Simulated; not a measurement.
A relaxation computed with an electronic-structure code, from input to last step.

```yaml
crystal:
  lattice:
    - [0.0, 3.793297686, 3.793297686]
    - [3.793297686, 0.0, 3.793297686]
    - [3.793297686, 3.793297686, 0.0]
  atoms:
    - { symbol: Sc, position: [0.5, 0.5, 0.5] }
    - { symbol: Sc, position: [0.75, 0.75, 0.75] }
    - { symbol: Al, position: [0.125, 0.125, 0.125] }
    - { symbol: Al, position: [0.625, 0.125, 0.125] }
    - { symbol: Al, position: [0.125, 0.625, 0.125] }
    - { symbol: Al, position: [0.125, 0.125, 0.625] }
basis:
  ecutwfc: 420
kpoints:
  mp_grid: { grid: [8, 8, 8] }
hamiltonian:
  xc: pbe
  dispersion: d3bj
scf:
  occupations: { method: gaussian, width: 0.1 }
output:
  forces: true
  stress: true
  eigenvalues: true
relax:
  adjacent_minimum: "off"
  f_tol: 0.005
  max_steps: 50
  cell: { stress_tol: 0.05 }
```

```bash
dft run input.yaml --threads 1 --pin off --max-ram 2560MiB --backend cpu --events-out ev --progress --plain --runs-dir out
```

Method: DFT PBE+D3(BJ), scalar-relativistic, plane waves, PAW.

Of 5 frames 5 are shown, positions in Å and forces in eV/Å; the SCF threshold varies from step to step. Steps run on the plane waves of an earlier cell, with a Pulay correction in the pressure. The basis is chosen afresh for the last frame, the zero of the energies, and at times for earlier ones too; energy and pressure step there, also at an unchanged geometry.

```xyz
6
Lattice="0.0000 3.7933 3.7933 3.7933 0.0000 3.7933 3.7933 3.7933 0.0000" Properties=species:S:1:pos:R:3:forces:R:3 pbc="T T T" step=1 free_energy_over_end_meV_per_atom=7.69 pressure_GPa=-3.42
Sc    3.7933    3.7933    3.7933    0.0000    0.0000    0.0000
Sc    5.6899    5.6899    5.6899    0.0000    0.0000    0.0000
Al    0.9483    0.9483    0.9483    0.0000    0.0000    0.0000
Al    0.9483    2.8450    2.8450    0.0000    0.0000    0.0000
Al    2.8450    0.9483    2.8450    0.0000    0.0000    0.0000
Al    2.8450    2.8450    0.9483    0.0000    0.0000    0.0000
6
Lattice="0.0000 3.7287 3.7287 3.7287 0.0000 3.7287 3.7287 3.7287 0.0000" Properties=species:S:1:pos:R:3:forces:R:3 pbc="T T T" step=2 free_energy_over_end_meV_per_atom=0.57 pressure_GPa=1.23
Sc    3.7287    3.7287    3.7287    0.0000    0.0000    0.0000
Sc    5.5931    5.5931    5.5931    0.0000    0.0000    0.0000
Al    0.9322    0.9322    0.9322    0.0000    0.0000    0.0000
Al    0.9322    2.7966    2.7966    0.0000    0.0000    0.0000
Al    2.7966    0.9322    2.7966    0.0000    0.0000    0.0000
Al    2.7966    2.7966    0.9322    0.0000    0.0000    0.0000
6
Lattice="0.0000 3.7454 3.7454 3.7454 0.0000 3.7454 3.7454 3.7454 0.0000" Properties=species:S:1:pos:R:3:forces:R:3 pbc="T T T" step=3 free_energy_over_end_meV_per_atom=-0.18 pressure_GPa=-0.07
Sc    3.7454    3.7454    3.7454    0.0000    0.0000    0.0000
Sc    5.6180    5.6180    5.6180    0.0000    0.0000    0.0000
Al    0.9363    0.9363    0.9363    0.0000    0.0000    0.0000
Al    0.9363    2.8090    2.8090    0.0000    0.0000    0.0000
Al    2.8090    0.9363    2.8090    0.0000    0.0000    0.0000
Al    2.8090    2.8090    0.9363    0.0000    0.0000    0.0000
6
Lattice="0.0000 3.7444 3.7444 3.7444 0.0000 3.7444 3.7444 3.7444 0.0000" Properties=species:S:1:pos:R:3:forces:R:3 pbc="T T T" step=4 free_energy_over_end_meV_per_atom=-0.19 pressure_GPa=0.00
Sc    3.7444    3.7444    3.7444    0.0000    0.0000    0.0000
Sc    5.6166    5.6166    5.6166    0.0000    0.0000    0.0000
Al    0.9361    0.9361    0.9361    0.0000    0.0000    0.0000
Al    0.9361    2.8083    2.8083    0.0000    0.0000    0.0000
Al    2.8083    0.9361    2.8083    0.0000    0.0000    0.0000
Al    2.8083    2.8083    0.9361    0.0000    0.0000    0.0000
6
Lattice="0.0000 3.7444 3.7444 3.7444 0.0000 3.7444 3.7444 3.7444 0.0000" Properties=species:S:1:pos:R:3:forces:R:3 pbc="T T T" step=5 free_energy_over_end_meV_per_atom=0.00 pressure_GPa=-0.02
Sc    3.7444    3.7444    3.7444    0.0000    0.0000    0.0000
Sc    5.6166    5.6166    5.6166    0.0000    0.0000    0.0000
Al    0.9361    0.9361    0.9361    0.0000    0.0000    0.0000
Al    0.9361    2.8083    2.8083    0.0000    0.0000    0.0000
Al    2.8083    0.9361    2.8083    0.0000    0.0000    0.0000
Al    2.8083    2.8083    0.9361    0.0000    0.0000    0.0000
```

Time: 17 s on 1 thread of Intel(R) Xeon(R) Platinum 8375C CPU @ 2.90GHz (Ice Lake) (shared host), peak memory 0.46 GiB.